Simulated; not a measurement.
Crystal: TaO2.

```
Ta O
1.0
     5.00715    0.00000    0.00000
     0.00000    5.00715    0.00000
     0.00000    0.00000    2.87610
Ta O
2 4
Cartesian
  2.5036 2.5036 0.0000
  0.0000 0.0000 1.4381
  3.9320 3.9320 0.0000
  1.0752 1.0752 0.0000
  1.4284 3.5787 1.4381
  3.5787 1.4284 1.4381
```

The cell comes from a database or a generator and needn't be the stable form of this composition.

Base run:

| Quantity | Value |
| --- | --- |
| Program | unnamed code |
| Functional | PBEsol |
| Potentials or basis | built-in PAW |
| Cutoff | 420 eV (not typed: the program's choice for these potentials) |
| k mesh | 6 × 6 × 9 |
| Occupations | fermi-dirac, width 0.05 eV |
| Spin | no spin polarisation |
| Hubbard terms | Ta d U = 6 eV |

Its results: band gap on the k mesh none (metal or under the smearing width); pressure -2.0 GPa; largest force 0.043 eV/Å.

**Question.** After a change of settings the same cell gave: band gap on the k mesh none (metal or under the smearing width); pressure 0.2 GPa; largest force 0.065 eV/Å. Which change was it?
A. hubbard terms from Ta d U = 6 eV to none; hubbard projectors from ortho-atomic (the default) to none
B. hubbard terms from Ta d U = 6 eV to Ta d U = 8 eV
C. hubbard terms from Ta d U = 6 eV to Ta d U = 1 eV

**Answer.** B.

Caveats: spin-orbit coupling is left out, which moves the levels of the heavy elements; U without spin polarisation on a metal has little footing; the PAW data sets come from PBE, with cores solved anew for the run's functional, which leaves a small shift of forces and pressure.

Runs at the PBE level aren't shown here.

Wall times with 6 atoms in the input: PBEsol+U band structure (7 runs), 11 to 14 s each; PBEsol band structure, 11 s. They ran on 2 threads of Arm Neoverse V1. Launch command: `dft run input.yaml --threads 2 --pin off --max-ram 5632MiB --backend cpu --events-out ev --progress --plain --runs-dir out`. This isn't a like-for-like benchmark. The hosts were shared with other jobs. The program was a development build.
